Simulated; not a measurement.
# SiO2: from supercell energies to defect levels (Ge on the Si site)

All numbers below come from DFT PBE, scalar-relativistic, plane waves, PAW. Run with 420 eV cutoff, 2×2×2 k-mesh, shifted by half a step, Gaussian smearing of 0.01 eV, collinear spin in charge +1, -1 alone.

Host crystal, relaxed:

```
Si O
1.0
     5.08327    0.00000    0.00000
     0.00000    5.08327    0.00000
     0.00000    0.00000    7.09890
Si O
4 8
Direct
  0.70606 0.70606 0.50000
  0.79394 0.20606 0.75000
  0.20606 0.79394 0.25000
  0.29394 0.29394 0.00000
  0.90639 0.75885 0.32570
  0.09361 0.24115 0.82570
  0.75885 0.90639 0.67430
  0.25885 0.59361 0.07570
  0.24115 0.09361 0.17430
  0.40639 0.74115 0.42430
  0.59361 0.25885 0.92430
  0.74115 0.40639 0.57570
```

The Ge on the Si site was set at (0.706, 0.706, 0.500) of the host cell, in a supercell of 48 sites (734 Å³), relaxed at fixed cell in each charge q. In charge -1 some atom moved by up to 0.7 Å, so the relaxed defect can differ in kind from the start: near the site, 4 O at 1.62 Å became 2 O at 1.88 Å, 2 O at 1.95 Å (charge -1). The host's Kohn–Sham gap is 5.51 eV and its static dielectric constant 4.0 (mean). For each charge: the supercell's free energy over the neutral one with q electrons exchanged at the valence band top, F(q) − F(0) + qE_v; the image-charge term; and the term that aligns the potential far from the defect with the host's.

| q | F(q) − F(0) + qE_v (eV) | image charge (eV) | alignment (eV) |
| --- | --- | --- | --- |
| +1 | 0.088 | 0.570 | -0.175 |
| 0 | 0.000 | 0.000 | 0.000 |
| -1 | 5.056 | 0.570 | -0.140 |

Q: Add the terms and find the levels between neighbouring charges, ε(q/q′) = [A(q′) − A(q)]/(q − q′), with and without the two corrections.

A: A(q): 0.482 eV for +1, 0.000 eV for 0, 5.486 eV for -1.
| level | corrected (eV over E_v) | uncorrected (eV) |
| --- | --- | --- |
| (+1/0) | -0.48 | -0.09 |
| (0/-1) | 5.49 | 5.06 |

As a check, a point charge in a simple cubic cell of this volume has q²αe²/(2εL) = 0.559 q² eV (e² = 14.40 eV Å, α = 2.837, L = 9.02 Å); the shape of the real cell and the anisotropy of ε can change it somewhat. The term grows as q², so it pushes donor levels down and acceptor levels up. The program doubts the alignment for q = +1, -1, so levels beside it are uncertain by about that term.

Q: Which of these charges is lowest with the Fermi level at the valence band top, at mid-gap and at the conduction band bottom?

A: The line A(q) + qE_F that lies lowest gives the charge: 0 at E_F = 0.00 eV, 0 at E_F = 2.76 eV, -1 at E_F = 5.51 eV. (+1/0) falls outside this Kohn–Sham gap, so the change of charge isn't reached within it; the real gap is usually wider and may hold a localised level, while a level that comes from a carrier in the host's bands only marks the band edge and moves with it. In charge +1 the cell has partly filled levels, from a carrier spread over the host's bands, a defect level that the small cell broadens into a band, or a degenerate defect level that the symmetric start can't split, so the levels beside it are doubtful. In charge +1 the extra carrier may sit in the host's bands, sampled away from their edge; a term of -0.48 eV would put the level beside it at that edge (it also undoes corrections that don't apply to a spread carrier) and isn't included above. Without the alignment that the program doubts, the level (0/-1) would lie at 5.63 eV, outside the gap, so these runs don't decide whether the defect changes charge there. Charges beyond those computed could lie lower near the band edges.

Q: The neutral defect forms at 3.71 eV with atoms taken from and returned to the elements. What are the formation energies at those three Fermi levels, and what share of sites would hold the defect at 1200 K with E_F at mid-gap, if the host still stood at that temperature?

A: E_f = E_f(0) + A(q) + qE_F = 3.71, 3.71, 3.68 eV. In the dilute limit the share is exp(−E_f/k_BT) = exp(−3.707/0.1034) = 2.7×10⁻¹⁶, leaving out degeneracy and vibrational entropy. Both elements stand at their elemental potentials, a limit that the host or competing compounds often put out of reach. The small cell and the narrow Kohn–Sham gap leave errors of tenths of an eV or more, which change the share by orders of magnitude.

Time and hardware: 7 of the runs behind this (inputs of 2 to 48 atoms) took 1.4 s to 15 min of wall time each (median 39 s), on 1 to 4 threads of Arm Neoverse V1 or Arm Neoverse V2 (where recorded). Of these: PBE single point, 13 s on 4 threads; PBE relaxation (3 runs), 2.4 to 15 min each on 4 threads. Launch command of the longest: `dft run input.yaml --threads 4 --pin off --max-ram 10240MiB --backend cpu --events-out ev --progress --plain --runs-dir out`. The times give a sense of scale, and aren't a controlled comparison. Some machines were shared, so the times are rough. The program was a development build.
